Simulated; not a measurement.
# AlAs: stiffness from a series of strains

```xyz
2
Lattice="0.0000 2.8304 2.8304 2.8304 0.0000 2.8304 2.8304 2.8304 0.0000" Properties=species:S:1:pos:R:3 pbc="T T T"
Al    0.0000    0.0000    0.0000
As    4.2456    4.2456    4.2456
```

Atom numbers follow the list: Al1, As2.

The cell is COD entry 1540257, as deposited and not checked against the literature; nothing was relaxed.

Computed with DFT, PBEsol, all-electron LAPW, scalar-relativistic.

Settings: a Γ-centred 10×10×10 k mesh, Fermi–Dirac smearing of 0.05 eV, basis error target 0.5 meV/atom, no spin polarisation.

The strain is applied along the Cartesian axes of the cell as listed (the other components stay zero). Fractional coordinates are held (clamped ions).

σ is the change of stress from the unstrained cell, whose pressure is 0.52 GPa (positive in compression); in σ tension is positive, so slopes are stress–strain coefficients at that pressure.

Only quantities that a quadratic follows smoothly over the whole series are listed; rougher ones are left out.

```csv
εzz,σzz (GPa),σxx (GPa)
-0.0300,-3.36,-1.89
-0.0200,-2.23,-1.21
-0.0100,-1.11,-0.59
0.0000,0.00,0.00
0.0100,1.09,0.54
0.0300,3.22,1.51
```

Question: Fit the series and read off the stiffness at zero strain.

Answer: Least-squares fits y = p0 + p1 x + p2 x² to the rows give σzz (GPa): p1 = 110, p2 = -76; σxx (GPa): p1 = 56.6, p2 = -210. So C11 = 110 GPa and C12 = 57 GPa, which gives B = (C11 + 2 C12)/3 = 75 GPa.

Question: One run, at εzz = 0.0200, is withheld. Predict its row.

Answer: The fits give 2.16, 1.05; the run gave 2.16, 1.05.

Cost: 7 timed runs behind this (inputs of 2 atoms) needed 30 to 45 s of wall time each (median 43 s), on one thread of Arm Neoverse V1. Launch command: `dft run input.yaml --threads 1 --pin off --max-ram 3072MiB --backend cpu --events-out ev --progress --plain --runs-dir out`. The hosts were shared, so the times are rough. The program was a development build.
